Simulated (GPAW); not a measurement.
# Hf (P6/mmm) in GPAW: further runs, part 2 of 2

GPAW 26.7.0.

## Step 4: Relaxation of cell and atoms, PBEsol, target pressure 20 GPa, at which the enthalpy is minimised

The input, run.py:

```python
from ase import Atoms
from ase.filters import FrechetCellFilter
from ase.io import write
from ase.optimize import BFGS
from ase.units import GPa
from gpaw import GPAW, PW, setup_paths

setup_paths.insert(0, '.')

atoms = Atoms(['Hf', 'Hf', 'Hf'],
              cell=[[4.962329544, 0.0, 0.0],
                    [-2.481164772, 4.297503447, 0.0],
                    [0.0, 0.0, 3.08623225]],
              scaled_positions=[[0.0, 0.0, 0.0],
                                [0.3333333333, 0.6666666667, 0.5],
                                [0.6666666667, 0.3333333333, 0.5]],
              pbc=True)

calc = GPAW(mode=PW(600),
            xc='PBEsol',
            kpts={'size': (5, 5, 6), 'gamma': True},
            occupations={'name': 'fermi-dirac', 'width': 0.05},
            nbands=34,
            convergence={'density': 1e-05, 'forces': 0.0001},
            maxiter=150,
            txt='gpaw.txt')
atoms.calc = calc
opt = BFGS(FrechetCellFilter(atoms, scalar_pressure=20 * GPa), trajectory='relax.traj', logfile='-')
done = opt.run(fmax=0.02, steps=60)
calc.write('gs.gpw')
write('result.traj', atoms)
print('Converged:', done)
print('Cell:', atoms.cell.cellpar().round(4))
print('Volume:', round(atoms.get_volume(), 4))
print(atoms.get_scaled_positions().round(5))
```

Potentials or basis: PAW data sets generated in the run's folder for this functional, pw.

Started as:

```sh
> gpaw-setup -f PBEsol Hf
> OMP_NUM_THREADS=1 python run.py
```

gpaw.txt:

```text
__  _  _
 | _ |_)|_||  |
 |__||  | ||/\| - 26.7.0

Input parameters:
  mode=PW(ecut=600.0),
  convergence={'density': 1e-05, 'forces': 0.0001},
  kpts=MonkhorstPack(size=(5, 5, 6), gamma=True),
  maxiter=150,
  nbands=34,
  occupations=Occupations(name='fermi-dirac', width=0.05),
  xc=XC(name='PBEsol')

Diagonalizing LCAO Hamiltonian
Converting LCAO to pw mode

         Hf
              Hf

       Hf

Atoms  # Å, Bohr magnetons
|   | symbol |         x |        y |        z |    initial magnetic moments |
|---|--------|-----------|----------|----------|-----------------------------|
| 0 |     Hf |  0.000000 | 0.000000 | 0.000000 | ( 0.0000,  0.0000,  0.0000) |
| 1 |     Hf | -0.000000 | 2.865002 | 1.543116 | ( 0.0000,  0.0000,  0.0000) |
| 2 |     Hf |  2.481165 | 1.432501 | 1.543116 | ( 0.0000,  0.0000,  0.0000) |

Unit cell  # Å
| periodic |         x |        y |        z |  lengths |     angles |
|----------|-----------|----------|----------|----------|------------|
|      yes |  4.962330 | 0.000000 | 0.000000 | 4.962330 |  90.000000 |
|      yes | -2.481165 | 4.297503 | 0.000000 | 4.962330 |  90.000000 |
|      yes |  0.000000 | 0.000000 | 3.086232 | 3.086232 | 120.000000 |

Number of symmetries: 24
Symmetry operations  # r_c * U_cc + t_c -> r_c
|    | kind |            matrix            |
|----|------|------------------------------|
|  0 |  σ   |  1, 1, 0,  0,-1, 0,  0, 0, 1 |
|  1 |  C2  |  1, 1, 0,  0,-1, 0,  0, 0,-1 |
|  2 |  C6  |  1, 1, 0, -1, 0, 0,  0, 0, 1 |
|  3 |  S6  |  1, 1, 0, -1, 0, 0,  0, 0,-1 |
|  4 |  E   |  1, 0, 0,  0, 1, 0,  0, 0, 1 |
|  5 |  σ   |  1, 0, 0,  0, 1, 0,  0, 0,-1 |
|  6 |  σ   |  1, 0, 0, -1,-1, 0,  0, 0, 1 |
[... 466 lines left out ...]
|  8 |  σ   |  0, 1, 0,  1, 0, 0,  0, 0, 1 |
[... 416 lines left out ...]
Stress tensor  # eV/Ang^3
|         x |         y |         z |
|-----------|-----------|-----------|
| -0.122929 | -0.000000 |  0.000000 |
| -0.000000 | -0.122929 |  0.000000 |
|  0.000000 |  0.000000 | -0.125297 |

Forces  # eV/Ang
|        x |       y |       z |
|----------|---------|---------|
|  0.00000 | 0.00000 | 0.00000 |  # Hf   0
| -0.00000 | 0.00000 | 0.00000 |  # Hf   1
|  0.00000 | 0.00000 | 0.00000 |  # Hf   2

Interpolating wave functions to new cell
[... 158 lines left out ...]
SCF iterations
|iter     | |      energy | eigst |  dens |force |
|---------|-|-------------|-------|-------|------|
|iter:   1| |  -23.683656 | -3.95 |       |      |
|iter:   2| |  -23.683646 | -6.56 | -3.36 |      |
|iter:   3| |  -23.683588c| -5.55 | -3.39 |      |
|iter:   4| |  -23.683593c| -6.99 | -4.24 |      |
|iter:   5| |  -23.683590c| -7.78c| -4.42 |      |
|iter:   6| |  -23.683592c| -8.57c| -4.70 |      |
|iter:   7| |  -23.683591c| -9.30c| -5.73c|      |
|iter:   8| |  -23.683591c|-10.24c| -6.30c|-16.18c|

Converged in 8 steps
Energy contributions relative to reference atoms: (reference = -1229287.125952)

Energy contributions:
  Kinetic:          55.917118
  Coulomb:         -46.373021
  Zero:             -1.508391
  External:          0.000000
  Xc:              -31.713065
  Entropy:          -0.012465
  Spinorbit:         0.000000
  ----------------------------
  Free energy:     -23.689824
  Extrapolated:    -23.683591
[... 260 lines left out ...]
Stress tensor  # eV/Ang^3
|         x |         y |         z |
|-----------|-----------|-----------|
| -0.124533 |  0.000000 |  0.000000 |
|  0.000000 | -0.124533 | -0.000000 |
|  0.000000 | -0.000000 | -0.126108 |

Forces  # eV/Ang
|        x |        y |        z |
|----------|----------|----------|
|  0.00000 |  0.00000 |  0.00000 |  # Hf   0
|  0.00000 | -0.00000 | -0.00000 |  # Hf   1
| -0.00000 |  0.00000 |  0.00000 |  # Hf   2

Interpolating wave functions to new cell
[... 222 lines left out ...]
Forces  # eV/Ang
|        x |        y |       z |
|----------|----------|---------|
|  0.00000 |  0.00000 | 0.00000 |  # Hf   0
|  0.00000 | -0.00000 | 0.00000 |  # Hf   1
| -0.00000 | -0.00000 | 0.00000 |  # Hf   2

# Writing to gs.gpw (mode='')
```

Results:

```yaml
Free_energy: -23.6878 eV
Relaxed_volume: 18.76 Å³/atom
Relaxed_cell: a = 4.706 Å, b = 4.706 Å, c = 2.934 Å, α = 90.00°, β = 90.00°, γ = 120.00°
Space_group_after_relaxing_to_0.05_Å: P6/mmm (No. 191)
Energy_change_on_relaxing_the_enthalpy_is_what_falls: +148.1 meV/atom
Ionic_steps: 7
Pressure_after_relaxing: 20.1 GPa
Band_gap_on_the_k_mesh: none (metal or under the smearing width)
```

The path:
```csv
step,energy change (eV),largest force (eV/Å),pressure (GPa),volume (Å³)
1,0.0000,0.0000,-2.41,65.82
2,0.0002,0.0000,2.66,62.99
3,0.5372,0.0000,22.43,55.58
4,0.4357,0.0000,19.82,56.35
5,0.4423,0.0000,20.00,56.29
6,0.4438,0.0000,20.04,56.28
7,0.4443,0.0000,20.05,56.28
```

Final structure:
```
CELL_PARAMETERS angstrom
4.70641 0.00000 0.00000
-2.35320 4.07587 0.00000
0.00000 0.00000 2.93372
ATOMIC_POSITIONS crystal
Hf 0.00000 0.00000 0.00000
Hf 0.33333 0.66667 0.50000
Hf 0.66667 0.33333 0.50000
```

Caveat: the real-space grid changes only in steps as the cell moves.

## Step 5: Relaxation of cell and atoms, PBEsol, target pressure 30 GPa, at which the enthalpy is minimised

run.py: that of step 4 with these lines changed.

```diff
@@ -27,3 +27,3 @@
 atoms.calc = calc
-opt = BFGS(FrechetCellFilter(atoms, scalar_pressure=20 * GPa), trajectory='relax.traj', logfile='-')
+opt = BFGS(FrechetCellFilter(atoms, scalar_pressure=30 * GPa), trajectory='relax.traj', logfile='-')
 done = opt.run(fmax=0.02, steps=60)
```

Started as:

```sh
> gpaw-setup -f PBEsol Hf
> OMP_NUM_THREADS=1 python run.py
```

It converged, with:

| Quantity | Value |
| --- | --- |
| Free energy | -23.2663 eV |
| Relaxed volume | 17.85 Å³/atom |
| Relaxed cell | a = 4.631 Å, b = 4.631 Å, c = 2.884 Å, α = 90.00°, β = 90.00°, γ = 120.00° |
| Space group after relaxing (to 0.05 Å) | P6/mmm (No. 191) |
| Energy change on relaxing (the enthalpy is what falls) | +288.6 meV/atom |
| Ionic steps | 6 |
| Pressure after relaxing | 30.0 GPa |
| Band gap on the k mesh | none (metal or under the smearing width) |

Stress tensor (GPa, compression positive):
```
29.94  0.00  0.00
 0.00 29.94  0.00
 0.00  0.00 30.17
```

The path:
| step | energy change (eV) | largest force (eV/Å) | pressure (GPa) | volume (Å³) |
| --- | --- | --- | --- | --- |
| 1 | 0.0000 | 0.0000 | -2.41 | 65.82 |
| 2 | 0.0296 | 0.0000 | 5.19 | 61.77 |
| 3 | 1.0700 | 0.0000 | 34.32 | 52.54 |
| 4 | 0.8490 | 0.0000 | 29.65 | 53.65 |
| 5 | 0.8650 | 0.0000 | 30.00 | 53.57 |
| 6 | 0.8659 | 0.0000 | 30.02 | 53.56 |

Final structure:
```yaml
crystal:
  lattice:
    - [4.63073, 0.00000, 0.00000]
    - [-2.31537, 4.01033, 0.00000]
    - [0.00000, 0.00000, 2.88416]
  atoms:
    - { symbol: Hf, position: [0.00000, 0.00000, 0.00000] }
    - { symbol: Hf, position: [0.33333, 0.66667, 0.50000] }
    - { symbol: Hf, position: [0.66667, 0.33333, 0.50000] }
```

Levels at points of the mesh, in eV from the Fermi level:
```csv
k point,band 14,band 15,band 16,band 17,band 18,band 19,band 20,band 21,band 22,band 23
"(0.00, 0.00, 0.00)",-3.29,-0.55,-0.50,-0.50,-0.44,-0.44,1.27,2.47,2.47,3.31
"(0.00, 0.00, 0.50)",-3.48,-3.08,-2.49,-2.49,-1.88,1.61,1.61,2.65,2.65,6.49
```

Caveat: the real-space grid changes only in steps as the cell moves; the volume moved by over 15 % at a fixed basis, so the end points are rough. Spin-orbit coupling is left out, which matters for the levels of Hf.

## Step 6: For comparison

An earlier run on the cell as given: functional PBEsol; potentials or basis PAW data sets generated in the run's folder for this functional; cutoff 600 eV; basis pw; k mesh 6 × 6 × 9; occupations fermi-dirac, width 0.05 eV; no spin polarisation.

* Pressure: -2.2 GPa
* Band gap on the k mesh: none (metal or under the smearing width)

## Step 7: Summary

| task | cell | k mesh | optimizer | fmax | max steps | target pressure | convergence | gap on the mesh (eV) | pressure (GPa) |
| --- | --- | --- | --- | --- | --- | --- | --- | --- | --- |
| relaxation of cell and atoms | relaxed to 5 GPa | 5 × 5 × 6 | BFGS | 0.02 eV/Å | 60 | 5 GPa | density=1e-05 forces=0.0001 | none | 5.0 |
| relaxation of cell and atoms | relaxed to 10 GPa | 5 × 5 × 6 | BFGS | 0.02 eV/Å | 60 | 10 GPa | density=1e-05 forces=0.0001 | none | 10.0 |
| relaxation of cell and atoms | relaxed to 20 GPa | 5 × 5 × 6 | BFGS | 0.02 eV/Å | 60 | 20 GPa | density=1e-05 forces=0.0001 | none | 20.1 |
| relaxation of cell and atoms | relaxed to 30 GPa | 5 × 5 × 6 | BFGS | 0.02 eV/Å | 60 | 30 GPa | density=1e-05 forces=0.0001 | none | 30.0 |
| single point | as given | 6 × 6 × 9 | - | - | - | - | - | none | -2.2 |

Alike in all rows: level PBEsol; potentials or basis PAW data sets generated in the run's folder for this functional, pw; no spin polarisation; cutoff (eV) 600; smearing fermi-dirac 0.05 eV.

Caveats: the real-space grid changes only in steps as the cell moves (some runs); the volume moved by over 15 % at a fixed basis, so the end points are rough (some runs).

Total energies depend on the potentials used, so only differences within one code and one set of settings carry meaning.
